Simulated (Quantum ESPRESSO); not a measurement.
Runs of Quantum ESPRESSO 7.5 on ZrH2. Symmetry: Fm-3m, No. 225, cubic system. The conventional cell has a = 4.818 Å, b = 4.818 Å, c = 4.818 Å, α = 90.00°, β = 90.00°, γ = 90.00°. Zr (site symmetry m-3m) has 8 H at 2.09 Å as nearest neighbours. H (site symmetry -43m) is surrounded by 4 Zr at 2.09 Å. The cell is a database's computed one.

```csv
task,level,potentials or basis,cell,k mesh,cutoff (eV),SCF threshold,symmetry,form of the LDA correlation,gap on the mesh (eV),pressure (GPa),V0 of scaled cells (Å³/atom),B0 (GPa)
single point,PBEsol,GBRV 1.5 PBEsol,as given,10 × 10 × 10,612,6e-10 Ry,-,-,none,-4.7,-,-
band structure,r2SCAN,SG15 PBE 1.2,as given,8 × 8 × 8,952,1e-08 Ry,off,-,none,-2.0,-,-
equation of state,r2SCAN,SG15 PBE 1.2,as given,8 × 8 × 8,952,1e-08 Ry,off,-,-,-,9.20,140
band structure,LDA,GBRV 1.5 LDA,as given,10 × 10 × 10,612,6e-10 Ry,-,PZ81,none,-7.0,-,-
equation of state,PBEsol,GBRV 1.5 PBEsol,as given,10 × 10 × 10,612,6e-10 Ry,-,-,-,-,(b),143
single point,PBEsol,GBRV 1.5 PBEsol,"atoms moved at random, drawn with an rms of 0.05 Å",10 × 10 × 10,612,6e-10 Ry,-,-,none,-4.6,-,-
equation of state,LDA,GBRV 1.5 LDA,as given,10 × 10 × 10,612,6e-10 Ry,-,PZ81,-,-,(a),149
```

Alike in all rows: no spin polarisation; smearing fermi-dirac 0.05 eV.

**Question.** Fill in the values left out.

**Answer.** (a) 8.85; (b) 9.00.

Caveats: the potentials were made for another functional, which shifts forces and pressure (some runs).

A k mesh can miss the band edges, and the runs leave out spin-orbit coupling on Zr.

A gap of «none» marks a metal or a gap under the smearing width.

Wall time of the runs with 3 atoms in the input: LDA band structure, 9.8 s; PBEsol single point (2 runs), 5.4 to 40 s each; LDA equation of state, 34 s; PBEsol equation of state, 34 s; r2SCAN band structure, 2.6 min; r2SCAN equation of state, 15 min. They ran on 2 MPI ranks of Arm Neoverse V2. Launch command of the longest: `OMP_NUM_THREADS=1 mpirun -n 2 pw.x -nk 2 -in pw.in > pw.out`. Each time covers all that its run computed. The hosts were shared with other jobs.
